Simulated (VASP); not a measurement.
**TeO2: single point with PBEsol**

Crystal: TeO2.

```
Te O
1.0
     4.81561    0.00000    0.00000
     0.00000    4.81561    0.00000
     0.00000    0.00000    7.43916
Te O
4 8
Cartesian
  4.7323 4.7323 3.7196
  2.4912 2.3244 5.5794
  2.3244 2.4912 1.8598
  0.0834 0.0834 0.0000
  3.6162 4.1330 2.2785
  1.1994 0.6826 5.9980
  4.1330 3.6162 5.1607
  1.7252 3.6072 0.4187
  0.6826 1.1994 1.4411
  1.2084 3.0904 3.3009
  3.6072 1.7252 7.0205
  3.0904 1.2084 4.1383
```

The cell is a database's computed one.

```json
{"Program": "VASP 6.6.1", "Task": "single point", "Functional": "PBEsol", "Potentials or basis": "VASP PAW PBE potentials, release 64 (Te, O)", "Cutoff": "520 eV", "k mesh": "6 × 6 × 4", "Occupations": "gaussian, width 0.02 eV", "Spin": "no spin polarisation", "Further INCAR settings": "ALGO = Normal; EDIFF = 1e-07; NBANDS = 48"}
```

The pressure is 0.2 GPa. The largest force is 0.006 eV/Å. The band gap on the k mesh is 2.92 eV, indirect (least direct gap 2.96 eV).

Forces on the atoms (eV/Å):
```
Te   0.004  0.004  0.000
Te  -0.004  0.004  0.000
Te   0.004 -0.004  0.000
Te  -0.004 -0.004  0.000
O   -0.004  0.003 -0.002
O    0.004 -0.003 -0.002
O    0.003 -0.004  0.002
O    0.003  0.004 -0.002
O   -0.003  0.004  0.002
O   -0.004 -0.003  0.002
O    0.004  0.003  0.002
O   -0.003 -0.004 -0.002
```

Levels at points of the mesh, in eV from the valence-band top:
| k point | band 34 | band 35 | band 36 | band 37 | band 38 | band 39 |
| --- | --- | --- | --- | --- | --- | --- |
| (0.00, 0.00, 0.00) | -1.02 | -0.72 | -0.35 | 3.16 | 4.08 | 4.08 |
| (0.50, 0.00, 0.00) | -0.66 | -0.14 | -0.14 | 3.25 | 3.25 | 4.24 |
| (0.50, 0.50, 0.00) | -0.95 | -0.44 | -0.44 | 3.48 | 3.48 | 4.48 |
| (0.00, 0.00, 0.50) | -0.70 | -0.28 | -0.28 | 3.78 | 3.78 | 4.29 |
| (0.50, 0.00, 0.50) | -0.39 | -0.30 | -0.30 | 3.60 | 3.60 | 3.61 |
| (0.50, 0.50, 0.50) | -0.61 | -0.61 | -0.61 | 4.06 | 4.06 | 4.06 |

It took 2.1 min on 1 thread of Intel(R) Xeon(R) 6975P-C (Granite Rapids), with other jobs on the host, peak memory 0.36 GiB.

Caveat: the PAW data sets were made with another functional, which shifts forces and pressure a little; spin-orbit coupling is left out, which moves the levels of the heavy elements. A k mesh can miss the band edges.
